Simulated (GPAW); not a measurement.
Set up this calculation in GPAW 26.7.0, as an ASE script.

```yaml
Task: relaxation of cell and atoms
Functional: LDA
Potentials_or_basis: the program's PAW data sets (release 1.2.1) made for this functional
Cutoff: 600 eV
Basis: pw
k_mesh: 8 × 8 × 5
Occupations: fermi-dirac, width 0.05 eV
Spin: no spin polarisation
Maxiter: 150
Optimizer: BFGS
Fmax: 0.02 eV/Å
Max_steps: 40
Convergence: density=1e-05 forces=0.0001
```

ZnS (Wurtzite-2H):

```
Zn S
1.0
     3.81100    0.00000    0.00000
    -1.90550    3.30042    0.00000
     0.00000    0.00000    6.23400
Zn S
2 2
Direct
  0.66667 0.33333 0.50000
  0.33333 0.66667 0.00000
  0.66667 0.33333 0.88500
  0.33333 0.66667 0.38500
```

One way to write it, as run:

run.py

```python
from ase import Atoms
from ase.filters import FrechetCellFilter
from ase.io import write
from ase.optimize import BFGS
from gpaw import GPAW, PW

atoms = Atoms(['Zn', 'Zn', 'S', 'S'],
              cell=[[3.811, 0.0, 0.0],
                    [-1.9055, 3.3004228138, 0.0],
                    [0.0, 0.0, 6.234]],
              scaled_positions=[[0.6666666667, 0.3333333333, 0.5],
                                [0.3333333333, 0.6666666667, 0.0],
                                [0.6666666667, 0.3333333333, 0.885],
                                [0.3333333333, 0.6666666667, 0.385]],
              pbc=True)

calc = GPAW(mode=PW(600),
            xc='LDA',
            kpts={'size': (8, 8, 5), 'gamma': True},
            occupations={'name': 'fermi-dirac', 'width': 0.05},
            nbands=31,
            convergence={'density': 1e-05, 'forces': 0.0001},
            maxiter=150,
            txt='gpaw.txt')
atoms.calc = calc
opt = BFGS(FrechetCellFilter(atoms), trajectory='relax.traj', logfile='-')
done = opt.run(fmax=0.02, steps=40)
calc.write('gs.gpw')
write('result.traj', atoms)
print('Converged:', done)
print('Cell:', atoms.cell.cellpar().round(4))
print('Volume:', round(atoms.get_volume(), 4))
print(atoms.get_scaled_positions().round(5))
```

Potentials or basis: the program's PAW data sets (release 1.2.1) made for this functional, pw.

Command:

```bash
$ OMP_NUM_THREADS=1 python run.py
```

It gave:

The relaxed volume is 18.50 Å³/atom and the relaxed cell is a = 3.733 Å, b = 3.733 Å, c = 6.132 Å, α = 90.00°, β = 90.00°, γ = 120.00°. The space group after relaxing (to 0.05 Å) is P6_3mc (No. 186) and the energy gained by relaxing is 20.6 meV/atom. The ionic steps are 11, the pressure after relaxing is 0.0 GPa and the largest force after relaxing is 0.019 eV/Å. The band gap on the k mesh is 2.22 eV, direct.

Caveat: the real-space grid changes only in steps as the cell moves.

Wall time 4.4 min on 1 thread of AMD EPYC 9R45 96-Core Processor (Zen 5), on a shared host, peak memory 0.43 GiB.
